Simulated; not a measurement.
## ScCuO2, a database entry at a rescaled volume

```xyz
8
Lattice="3.2875 0.0000 0.0000 -1.6438 2.8471 0.0000 0.0000 0.0000 11.6060" Properties=species:S:1:pos:R:3 pbc="T T T"
Cu   -0.0002    1.8982    2.9015
Cu    1.6436    0.9489    8.7045
Sc    0.0000    0.0000    0.0000
Sc    0.0000    0.0000    5.8030
O    -0.0002    1.8982    1.0427
O     1.6436    0.9489    6.8457
O    -0.0002    1.8982    4.7603
O     1.6438    0.9492   10.5633
```

Single point with r2SCAN, no spin polarisation. Cutoff 500 eV, PAW datasets, 12×12×4 Γ-centred k mesh, fermi-dirac filling (width 0.0607 eV).

Q: Metal or insulator? Give the gap.

A: The gap is 2.54 eV, indirect (the least direct gap found is 2.54 eV). A semilocal functional usually gives too small a gap.

Q: Is the cell too large or too small?

A: The pressure is -9.0 GPa (compression positive), so with the atoms held at these fractions the cell would first shrink. The principal stresses -11.2, -7.9, -7.9 GPa differ, so its shape would change too.

Q: Where is the largest force?

A: The largest is on O5 (and as large on other atoms): 0.15 eV/Å, components (0.00, 0.00, -0.15). It makes 180° with the line to a nearest neighbour, Cu1 at 1.86 Å, pointing away from it.

Q: Which orbitals make up the band edges?

A: Within 0.7 eV of the edges, the states project mainly on Cu d (75 %) and O p (17 %) below the gap and on Sc d (56 %) and Cu s (14 %) above it.

Origin: a database entry at a rescaled volume.

Cost: 2.3 min on 1 thread of Arm Neoverse V1, on a shared host, peak memory 0.76 GiB (start from a saved density). The time holds forces, stress, Bader, DOS, bands, ELF.
